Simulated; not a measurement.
MnSe:

```
CELL_PARAMETERS angstrom
0.00000 2.73429 2.73429
2.73429 0.00000 2.73429
2.73429 2.73429 0.00000
ATOMIC_POSITIONS crystal
Se 0.50000 0.50000 0.50000
Mn 0.00000 0.00000 0.00000
```

The cell is a database's computed one.

```yaml
Program: an electronic-structure code
Task: relaxation of cell and atoms
Functional: RPBE
Dispersion: D4
Potentials_or_basis: all-electron LAPW, scalar-relativistic
Basis_error_allowed: 0.001 eV/atom
k_mesh: 8 × 8 × 8
Occupations: fermi-dirac, width 0.05 eV
Spin: collinear spin, ferromagnetic start
Starting_moments: "[0.0, 4.0] μB"
```

At the start: volume 20.44 Å³/atom.

**Question.** Where does the relaxation end?

**Answer.** Over 5 steps the energy falls by 43.0 meV/atom and the volume is 18.41 Å³/atom (-10.0 %); space group Fm-3m (No. 225, to 0.05 Å); moment 4.61 μB per cell.

The path:
```
step  energy change (eV)  largest force (eV/Å)  volume (Å³)
   1              0.0000                0.0000        40.89
   2             -0.0842                0.0000        36.26
   3             -0.0859                0.0000        36.86
   4             -0.0859                0.0000        36.81
   5             -0.0859                0.0000        36.81
```

Final structure:
```
CELL_PARAMETERS angstrom
0.00000 2.64032 2.64032
2.64032 0.00000 2.64032
2.64032 2.64032 0.00000
ATOMIC_POSITIONS crystal
Se 0.50000 0.50000 0.50000
Mn 0.00000 0.00000 0.00000
```

Caveat: a cell with one magnetic atom can't hold antiferromagnetic order, which such compounds often take.

A run of the RPBE+D4 cell relaxation behind this (2 atoms in its input) took 37 s (wall time) on 2 threads of Arm Neoverse V1, with a peak memory of 0.41 GiB. Command: `dft run input.yaml --threads 2 --pin off --max-ram 6144MiB --backend cpu --events-out ev --progress --plain --runs-dir out`. The host was shared, so the time is rough. The program was a development build.
